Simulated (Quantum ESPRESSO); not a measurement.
Crystal: HfS2.

```xyz
3
Lattice="3.6397 0.0000 0.0000 -1.8198 3.1520 0.0000 0.0000 0.0000 6.0556" Properties=species:S:1:pos:R:3 pbc="T T T"
Hf    0.0000    0.0000    0.0000
S     0.0000    2.1014    1.4294
S     1.8198    1.0507    4.6262
```

The cell is a database's computed one.

| Item | Value |
| --- | --- |
| Program | Quantum ESPRESSO 7.5 |
| Task | phonons |
| Functional | AM05 |
| Potentials or basis | PseudoDojo 0.4.1 SR PBE standard |
| Cutoff | 789 eV |
| Density cutoff | 3157 eV |
| k mesh | 6 × 6 × 4, shifted |
| Occupations | fermi-dirac, width 0.05 eV |
| Spin | no spin polarisation |
| Mixing beta | 0.5 |
| Most SCF iterations | 120 |
| SCF threshold | 6e-10 Ry |

The atoms were relaxed first, and the response was taken there.

The first run showed a gap, so the response started from a second, tighter run with fixed occupations.

What is the highest optical frequency at the zone centre, leaving out the macroscopic field of polar modes?

316 cm⁻¹, a mode of symmetry A1g (Raman).

Optical modes at Γ, degenerate ones joined, polar ones without the macroscopic field:
```
cm⁻¹  components  symmetry  active in  IR intensity, summed ((D/Å)²/amu)
 140           2        Eu         IR                              54.01
 256           2        Eg      Raman                               0.00
 298           1       A2u         IR                               1.44
 316           1       A1g      Raman                               0.00
```

The AM05 phonon run behind this took 11 min of wall time on one thread of Arm Neoverse V2. The host was shared, so the time is rough.
